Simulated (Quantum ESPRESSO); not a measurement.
SrTe under changes of volume

One of the cells (34.157 Å³/atom); the others are scaled copies at fixed shape and fractional positions:

```
Te Sr
1.0
     4.08792    0.00000    0.00000
     0.00000    4.08792    0.00000
     0.00000    0.00000    4.08792
Te Sr
1 1
Direct
  0.50000 0.50000 0.50000
  0.00000 0.00000 0.00000
```

The cell comes from a database or a generator and needn't be the stable form of this composition.

| Quantity | Value |
| --- | --- |
| Program | Quantum ESPRESSO 7.5 |
| Functional | PBE |
| Potentials or basis | SSSP 1.3 efficiency PBE |
| Cutoff | 748 eV |
| Density cutoff | 5987 eV |
| k mesh | 7 × 7 × 7 |
| Occupations | fermi-dirac, width 0.05 eV |
| Spin | no spin polarisation |

```tsv
volume (Å³/atom)	energy over the lowest point (meV/atom)	pressure (GPa)	gap on the mesh (eV)
32.107	14.43	2.4	0.77
32.790	?	?	?
33.474	1.33	0.7	0.82
34.157	0.00	-0.1	0.84
34.840	1.68	-0.7	0.87
35.523	6.08	-1.3	0.89
36.206	12.93	-1.9	0.91
```

Question: What does the run at 32.790 Å³/atom give?

Answer: Energy over the lowest point 6.02 meV/atom; pressure 1.5 GPa; gap on the mesh 0.79 eV.

Worked out: A Birch-Murnaghan fit of order 3 (a polynomial in V^(-2/3)) to the other rows has its minimum at 34.11 Å³/atom with B0 = V·E''(V) = 36 GPa and B' = 4.2. It gives 6.02 meV/atom at 32.790 Å³/atom, against the run's 6.02, and -dE/dV = 1.5 GPa, against 1.5. A straight line through the other rows of the gap, of slope 1.18 eV per unit of ln V (its deformation potential), gives 0.80 eV, against the run's 0.79.

Energies are extrapolated to zero smearing.

Caveats: spin-orbit coupling is left out, which moves the levels of the heavy elements; an odd mesh through Γ misses points on the zone boundary, where band edges often lie.

Cost: 7 timed runs behind this (PBE single point; inputs of 2 atoms) needed 17 to 20 s of wall time each (median 20 s), on one thread of Intel Xeon Platinum 8488C (Sapphire Rapids). Launch command: `OMP_NUM_THREADS=1 pw.x -in pw.in > pw.out`. The hosts were shared with other jobs, which can slow a run.
